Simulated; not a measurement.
The cell comes from COD entry 1523284, which wasn't checked; take it as a given geometry.

Input and log of a run on ScFe$_{2}$: DFT, PBE, all-electron PAW with datasets made for the crystal, scalar-relativistic.

```yaml
crystal:
  lattice:
    - [0.0, 3.5195, 3.5195]
    - [3.5195, 0.0, 3.5195]
    - [3.5195, 3.5195, 0.0]
  atoms:
    - { symbol: Sc, position: [0.5, 0.5, 0.5] }
    - { symbol: Sc, position: [0.75, 0.75, 0.75] }
    - { symbol: Fe, position: [0.125, 0.125, 0.125], spin: 3.0 }
    - { symbol: Fe, position: [0.625, 0.125, 0.125], spin: 3.0 }
    - { symbol: Fe, position: [0.125, 0.125, 0.625], spin: 3.0 }
    - { symbol: Fe, position: [0.125, 0.625, 0.125], spin: 3.0 }
magnetization:
  spin_polarized: true
kpoints:
  mp_grid: { grid: [7, 7, 7] }
  band_path:
    path:
      - [0.0, 0.0, 0.0]
      - [0.5, 0.0, 0.5]
      - [0.625, 0.25, 0.625]
      - [0.375, 0.375, 0.75]
      - [0.0, 0.0, 0.0]
      - [0.5, 0.5, 0.5]
      - [0.5, 0.25, 0.75]
      - [0.5, 0.0, 0.5]
    npoints: 8
scf:
  occupations: { method: fermi_dirac, width: 0.05 }
hamiltonian:
  xc: pbe
  pseudopotentials: { kind: all_electron, datasets: crystal }
output:
  forces: true
  stress: true
  eigenvalues: true
  efg: { contact_densities: true }
```

The log:

```
hamiltonian.pseudopotentials.datasets: crystal makes datasets for this crystal and solves the spheres of its atoms anew in each pass: cutoff 300.0 eV, the density's 1200.0 eV; for an error of 0.50 meV an atom under PBE, 3.0 meV for the cell; an energy difference from a run of another recipe may be off by several times the error for the cell, under r2SCAN by more, where some 0.1 meV an atom stays at smaller errors; Sc in spheres of 1.376 Å, 11 of its electrons in bands; Fe in spheres of 1.244 Å, 16 of its electrons in bands
band count auto-derived: 61 (N_el = 86.0; filled up to band 43; 59 by the electrons, moments and atoms)
Engine: dft
Pseudopotentials: kind: all_electron
Pseudopotential: Sc, paw, valence charge 11, recommended cutoff 300 eV (normal), Koelling and Harmon's equation, gaussian nucleus
Pseudopotential: Fe, paw, valence charge 16, recommended cutoff 300 eV (normal), Koelling and Harmon's equation, gaussian nucleus
Functional definition: PBE
  parameter kappa = 0.804
  parameter beta = 0.06672455060314922
  exchange = pbe_x(kappa = kappa, mu = beta*pi^2/3)
  correlation = pbe_c(beta = beta)
a search for the magnetic state begins, with frozen cores and fixed partial waves. It gives no result and prints no iterations
the search for the magnetic state of this step took 14 SCF iterations with frozen cores. It stayed in its first state, in which the spheres begin
Crystal: 6 atoms, lattice volume = 87.191 Å³
Basis set: ecut = 300 eV, 965 PW (Γ), exchange–correlation on 60×60×60 points (8 copies of the dense FFT grid, shifted against one another)
Bands: 61, of which v1, the nominal top of the filled ones, is band 43 counted from 1 (42 counted from 0)
Symmetry: 48 space group operations
Space group: Fd-3m (ITA 227), of the structure as read, at distance tolerance 4.4e-5 Å
Magnetic group: BNS 227.128 (UNI 1630), of the structure as read, at distance tolerance 4.4e-5 Å
k-points: 20 of 343
Non-local potential: Sc, projectors of the file, l = 0: 2, l = 1: 2, l = 2: 2
Non-local potential: Fe, projectors of the file, l = 0: 2, l = 1: 2, l = 2: 2
PAW form: soft (Blöchl's): semilocal exchange-correlation on the pseudo side does not see the compensation charge
PAW one-centre angular grid: Sc, 590 points (default); XC on its mesh's 1957 points in the sphere
PAW one-centre angular grid: Fe, 590 points (default); XC on its mesh's 1903 points in the sphere
Initial density: read from a saved state, or passed on in memory by an earlier SCF of this step, an earlier step, the calling program or the single point that the run made first
Starting moments: Σ|m| = 12 μB on 4 of 6 sites; this step starts from the density that it was given
Initial wavefunctions: pseudopotential atomic-orbital guess
Functional: x = pbe(κ = 0.804, μ = 0.2195149727645171), c = pbe(β = 0.06672455060314922)
iter 1 solved again at ethr=8.63e-5 eV; its pass at ethr=1.00e-1 eV (dr2=7.42e-2 eV) is discarded
SCF iter   1: F=—  HF=-180129.347679 eV  |F-HF|=—  |Δ(HF+E_count)|=         —  Δρ=1.19e-2 (↑1.19e-2 ↓6.04e-3)  dr2=8.26e-2  dr2_m=7.79e-3  M=5.698 μB ∫|m|=9.032 μB  β_m=0.30  ethr=8.63e-5  ⟨swp⟩=3.5  Hψ=13963  notcnv=0
preconditioner: auto → Kerker (q_TF=auto, 2.722 Å⁻¹)  [metal: Δε(μ)=0.012 eV  Ē_g=11.247 eV  σ=0.050 eV  W_gap=0.06  n_scr=26 (ndim 8)  ℏωp=28.1 eV  f_vac=0.000  D(μ)=4.88/eV (n_scr^D=58)]
spin=Collinear: Kerker preconditioning applied to the charge; magnetization (m = ρ↑ − ρ↓) channel mixes plain (no charge-response kernel on spin).
SCF iter   2: F=—  HF=-180129.274911 eV  |F-HF|=—  |Δ(HF+E_count)|=   7.28e-2  Δρ=2.29e-2 (↑2.29e-2 ↓1.74e-2)  dr2=1.26e0  dr2_m=8.83e-3  M=5.639 μB ∫|m|=9.057 μB  β_m=0.31  ethr=8.63e-5  ⟨swp⟩=3.4  Hψ=6520  notcnv=0
SCF iter   3: F=—  HF=-180129.204175 eV  |F-HF|=—  |Δ(HF+E_count)|=   7.07e-2  Δρ=8.89e-3 (↑8.89e-3 ↓5.24e-3)  dr2=7.12e-2  dr2_m=2.97e-3  M=5.669 μB ∫|m|=9.024 μB  β_m=0.39  ethr=8.63e-5  ⟨swp⟩=3.1  Hψ=5902  notcnv=0
SCF iter   4: F=—  HF=-180129.144760 eV  |F-HF|=—  |Δ(HF+E_count)|=   5.94e-2  Δρ=1.85e-3 (↑1.64e-3 ↓1.85e-3)  dr2=1.55e-2  dr2_m=2.37e-4  M=5.667 μB ∫|m|=9.006 μB  β_m=0.55  ethr=8.28e-5  ⟨swp⟩=2.0  Hψ=4209  notcnv=0
SCF iter   5: F=—  HF=-180129.160159 eV  |F-HF|=—  |Δ(HF+E_count)|=   1.54e-2  Δρ=1.79e-3 (↑1.49e-3 ↓1.79e-3)  dr2=1.54e-2  dr2_m=5.19e-5  M=5.665 μB ∫|m|=8.998 μB  β_m=0.55  ethr=1.80e-5  ⟨swp⟩=2.6  Hψ=4338  notcnv=0  defer=1
SCF iter   6: F=—  HF=-180129.161617 eV  |F-HF|=—  |Δ(HF+E_count)|=   1.46e-3  Δρ=6.98e-4 (↑6.01e-4 ↓6.98e-4)  dr2=2.49e-3  dr2_m=1.83e-5  M=5.662 μB ∫|m|=9.002 μB  β_m=0.77  ethr=1.79e-5  ⟨swp⟩=2.0  Hψ=4325  notcnv=0  defer=1
SCF iter   7: F=—  HF=-180129.161970 eV  |F-HF|=—  |Δ(HF+E_count)|=   3.53e-4  Δρ=3.16e-4 (↑1.94e-4 ↓3.16e-4)  dr2=2.83e-4  dr2_m=4.57e-6  M=5.662 μB ∫|m|=9.009 μB  β_m=0.77  ethr=2.89e-6  ⟨swp⟩=2.4  Hψ=5145  notcnv=0  defer=1
iter 8 solved again at ethr=6.91e-9 eV; its pass at ethr=3.29e-7 eV (dr2=5.94e-6 eV) is discarded
SCF iter   8: F=—  HF=-180129.161969 eV  |F-HF|=—  |Δ(HF+E_count)|=   1.41e-6  Δρ=5.98e-5 (↑5.98e-5 ↓3.64e-5)  dr2=6.22e-6  dr2_m=4.45e-7  M=5.662 μB ∫|m|=9.009 μB  β_m=0.89  ethr=6.91e-9  ⟨swp⟩=3.0  Hψ=8527  notcnv=0  defer=1
SCF iter   9: F=—  HF=-180129.161970 eV  |F-HF|=—  |Δ(HF+E_count)|=   1.46e-6  Δρ=1.71e-5 (↑1.71e-5 ↓7.53e-6)  dr2=5.51e-7  dr2_m=2.95e-8  M=5.662 μB ∫|m|=9.010 μB  β_m=0.94  ethr=6.91e-9  ⟨swp⟩=2.1  Hψ=4207  notcnv=0  defer=1
SCF iter  10: F=—  HF=-180129.161970 eV  |F-HF|=—  |Δ(HF+E_count)|=   2.02e-7  Δρ=1.06e-5 (↑1.05e-5 ↓1.06e-5)  dr2=6.45e-7  dr2_m=5.07e-9  M=5.662 μB ∫|m|=9.010 μB  β_m=0.97  ethr=6.41e-10  ⟨swp⟩=3.2  Hψ=4880  notcnv=0  defer=1
SCF iter  11: F=-180129.161970 eV  HF=-180129.161970 eV  |F-HF|=1.81e-8  |Δ(HF+E_count)|=   5.40e-8  Δρ=4.67e-6 (↑7.63e-7 ↓4.67e-6)  dr2=2.99e-8  dr2_m=3.74e-9  M=5.662 μB ∫|m|=9.010 μB  ethr=6.41e-10  ⟨swp⟩=2.2  Hψ=4215  notcnv=0  defer=1
SCF 1 converged in 11 iterations: F = -180129.161964 eV  dr2 = 2.99e-8
  Residual-converged pass: ⟨swp⟩=3.0  Hψ=4627  notcnv=0  max |occ|·‖R‖ = 6.6e-6 eV (tolerance 6.7e-6 eV)  dr2=3.11e-8  dr2_m=3.79e-9  dr2_onsite=1.82e-8  max |Δocc| = 1.2e-10
  greatest PAW one-centre occupation: 1.015 electrons in one spin orbital (limit 2), on the Fe atom at site 5 (counted from 0), in its partial waves of l = 1
NSCF: frozen V_eff on 57 k-points
SCF converged after 11 iterations
Magnetization: 5.6624 μB (45.8312 up, 40.1688 down)
Absolute magnetization: 9.0098 μB (∫|ρ↑−ρ↓|)
Spin contamination: 0.3516 ħ² per cell (⟨S²⟩ above its minimum at these occupations)
Per-site moments (μB) at R_I (Å): [(-0.43659947753595973, 1.2037637854332572), (-0.4365994775359603, 1.2037637854332572), (1.8264524015328891, 1.0265732055092471), (1.8264524015328885, 1.0265732055092471), (1.8264524015328893, 1.0265732055092471), (1.8264524015328896, 1.0265732055092471)]
Free energy (F): -180129.161964 eV
Harris-Foulkes:  -180129.161964 eV  (|F-HF|=1.81e-8)
Internal energy: -180129.122691 eV  (E = F + TS)
E sigma→0 (E₀):  -180129.142328 eV
Entropy (-TS):   -0.039274 eV (-6.546 meV/atom)
Past the cutoff: the bands carry plane waves up to 1.75 times it, of which those up to 1.5 times it add -0.000836 eV an atom, each by itself; the spheres take 0.000250 eV an atom off the energy for waves past 1.75 times it
By the cutoff:   a pressure is off by up to 0.007 GPa (1.2 times the spheres' own share and the shells' term, over an atom's volume, and 0.004 GPa: a bound that held against runs at twice the plane waves)
Past the cutoffs: a stress includes 0.0020 GPa for waves and charges beyond them, in addition to the slope of what the spheres take
In the spheres:  the bands' charges fall short by 1.3e-7 e at most (sound up to 1e-3)
Fermi energy:    15.122959 eV
--- Per-component energies (eV) ---
  The terms above E_closure are by the made datasets' own strengths, without shells solved beside the bands.
--- Forces (eV/Å), atoms counted from 1 ---
  atom   1  Sc     0.00000000    -0.00000000     0.00000000
  atom   2  Sc    -0.00000000     0.00000000     0.00000000
  atom   3  Fe    -0.00000000    -0.00000000    -0.00000000
  atom   4  Fe    -0.00000000     0.00000000    -0.00000000
  atom   5  Fe    -0.00000000     0.00000000     0.00000000
  atom   6  Fe    -0.00000000     0.00000000    -0.00000000
  max |Σ_I F_I| component: 4.05e-18 eV/Å
--- Stress (GPa, compression-positive) ---
       -4.384330       0.000000       0.000000
       -0.000000      -4.384330       0.000000
        0.000000       0.000000      -4.384330
  P = ⅓ Tr σ = -4.3843 GPa (-43.843 kbar)
--- PAW observables at the nuclei: V_zz in 10²¹ V/m², potentials from the cell's mean, atoms counted from 1 ---
  atom   1  Sc V_zz =    -0.000000   η = 0.0000   by run symmetry: forbidden
            electrostatic potential = -2374.534650 V   contact ρ = 48606.172316 e/Å³   contact ρ_s (e/Å³): all electrons -2.038417, valence -2.433445
  atom   2  Sc V_zz =    +0.000000   η = 0.0000   by run symmetry: forbidden
            electrostatic potential = -2374.534650 V   contact ρ = 48606.172316 e/Å³   contact ρ_s (e/Å³): all electrons -2.038417, valence -2.433445
  atom   3  Fe V_zz =    -3.051499   η = 0.0000   by run symmetry: allowed
            electrostatic potential = -3209.385085 V   contact ρ = 100645.373104 e/Å³   contact ρ_s (e/Å³): all electrons -2.164870, valence +3.719318
  atom   4  Fe V_zz =    -3.051499   η = 0.0000   by run symmetry: allowed
            electrostatic potential = -3209.385085 V   contact ρ = 100645.373104 e/Å³   contact ρ_s (e/Å³): all electrons -2.164870, valence +3.719318
  atom   5  Fe V_zz =    -3.051499   η = 0.0000   by run symmetry: allowed
            electrostatic potential = -3209.385085 V   contact ρ = 100645.373104 e/Å³   contact ρ_s (e/Å³): all electrons -2.164870, valence +3.719318
  atom   6  Fe V_zz =    -3.051499   η = 0.0000   by run symmetry: allowed
            electrostatic potential = -3209.385085 V   contact ρ = 100645.373104 e/Å³   contact ρ_s (e/Å³): all electrons -2.164870, valence +3.719318
--- Band table (eV; the first three rows and the last of 40) ---
  k-point 0 ↑: bands = ["-72.6421", "-72.5845", "-72.5845", "-72.5845", "-38.9150", "-38.7427", "-38.7427", "-38.7427", "-38.6917", "-38.6917", "-38.5578", "-38.5578", "-38.5578", "-38.5083", "-38.5083", "-38.5083", "-33.5950", "-33.5048", "-12.3060", "-12.3060", "-12.3060", "-12.1025", "-12.1025", "-12.1025", "8.1050", "10.7726", "11.5272", "11.5272", "11.5272", "12.2014", "12.2014", "12.2014", "12.4583", "12.4583", "14.1102", "14.1102", "14.1102", "14.1328", "14.1328", "14.1328", "14.1531", "14.1531", "15.1377", "15.1377", "15.4009", "15.4009", "15.4009", "15.5700", "15.5700", "15.5700", "16.5107", "17.1886", "17.1886", "17.1886", "19.3289"]
  k-point 1 ↑: bands = ["-72.6400", "-72.5866", "-72.5845", "-72.5845", "-38.9028", "-38.7391", "-38.7373", "-38.7373", "-38.6887", "-38.6887", "-38.5640", "-38.5640", "-38.5577", "-38.5247", "-38.5106", "-38.5106", "-33.5915", "-33.5082", "-12.3103", "-12.3103", "-12.3050", "-12.1050", "-12.0980", "-12.0980", "8.3112", "10.8606", "11.5486", "11.5860", "11.5860", "12.1320", "12.2541", "12.2541", "12.5014", "12.5014", "13.9187", "13.9202", "13.9202", "14.0245", "14.0245", "14.1024", "14.1411", "14.1411", "14.8752", "14.8752", "15.0627", "15.4995", "15.4995", "15.5699", "15.9158", "16.0306", "16.0306", "17.1231", "17.1231", "17.8482", "19.2747"]
  k-point 2 ↑: bands = ["-72.6346", "-72.5922", "-72.5845", "-72.5845", "-38.8736", "-38.7266", "-38.7266", "-38.7247", "-38.6762", "-38.6762", "-38.5837", "-38.5837", "-38.5697", "-38.5577", "-38.5144", "-38.5144", "-33.5824", "-33.5168", "-12.3194", "-12.3194", "-12.3053", "-12.1080", "-12.0886", "-12.0886", "8.8893", "11.0420", "11.6265", "11.7352", "11.7352", "11.9387", "12.3829", "12.3829", "12.6582", "12.6582", "13.4110", "13.5243", "13.5243", "13.7340", "13.7340", "13.9372", "14.0850", "14.1451", "14.1451", "14.5139", "14.5139", "15.5698", "15.9226", "16.0419", "16.0419", "16.4361", "16.4361", "16.9792", "16.9792", "18.2588", "19.1804"]
  k-point 19 ↓: bands = ["-70.4749", "-70.4663", "-70.4396", "-70.4396", "-36.7435", "-36.6957", "-36.6005", "-36.5936", "-36.5683", "-36.5530", "-36.5214", "-36.5177", "-36.4799", "-36.4746", "-36.4696", "-36.4445", "-33.8833", "-33.8710", "-12.7073", "-12.6965", "-12.5723", "-12.5271", "-12.4004", "-12.3924", "10.7620", "11.2349", "11.8094", "12.3407", "13.0728", "13.4151", "13.5760", "13.7660", "13.7926", "13.8664", "14.0282", "14.2620", "14.3010", "14.4661", "14.6691", "14.7632", "14.9984", "15.1734", "15.6682", "15.6792", "16.3876", "16.5134", "16.7497", "16.8465", "17.1696", "17.1933", "17.5284", "17.6744", "18.1512", "18.4664", "18.5804"]
```

The magnetic state is the one reached from the start moments; no search over orders was made, so it needn't be the ground state.

Time and hardware: the run behind this (6 atoms in its input) took 61 s on 2 threads (processor not recorded). The program was a development build.
